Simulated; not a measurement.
Wanted: the native input for a run.

```yaml
Task: single point
Functional: PBEsol
Potentials_or_basis: built-in PAW
Cutoff: "420 eV (not typed: the program's choice for these potentials)"
k_mesh: 6 × 6 × 6
Occupations: gaussian, width 0.05 eV
Spin: no spin polarisation
```

The system is Ca3SnO.

```xyz
5
Lattice="4.8340 0.0000 0.0000 0.0000 4.8340 0.0000 0.0000 0.0000 4.8340" Properties=species:S:1:pos:R:3 pbc="T T T"
Sn    0.0000    0.0000    0.0000
Ca    2.4170    2.4170    0.0000
Ca    2.4170    0.0000    2.4170
Ca    0.0000    2.4170    2.4170
O     2.4170    2.4170    2.4170
```

One way to write it, as run:

input.yaml

```yaml
crystal:
  lattice:
    - [4.834, 0.0, 0.0]
    - [0.0, 4.834, 0.0]
    - [0.0, 0.0, 4.834]
  atoms:
    - { symbol: Sn, position: [0.0, 0.0, 0.0] }
    - { symbol: Ca, position: [0.5, 0.5, 0.0] }
    - { symbol: Ca, position: [0.5, 0.0, 0.5] }
    - { symbol: Ca, position: [0.0, 0.5, 0.5] }
    - { symbol: O, position: [0.5, 0.5, 0.5] }
hamiltonian:
  xc: pbesol
  pseudopotentials: { kind: paw }
kpoints:
  mp_grid: { grid: [6, 6, 6] }
scf:
  occupations: { method: gaussian, width: 0.05 }
output:
  forces: true
  stress: true
  eigenvalues: true
  write_density: true
  write_potential: true
  elf: true
  volumetric_format: npy
```

Potentials or basis: built-in PAW.

Run with:

```console
$ dft run input.yaml --threads 2 --pin off --max-ram 5632MiB --backend cpu --events-out ev --progress --plain --runs-dir out
```

It gave:

```yaml
Pressure: -2.1 GPa
Band_gap_on_the_k_mesh: none (metal or under the smearing width)
```

Caveat: the PAW data sets come from PBE, with cores solved anew for the run's functional, which leaves a small shift of forces and pressure.

Run time: 2.8 s on 2 threads of Arm Neoverse V2, on a shared host, peak memory 0.39 GiB.
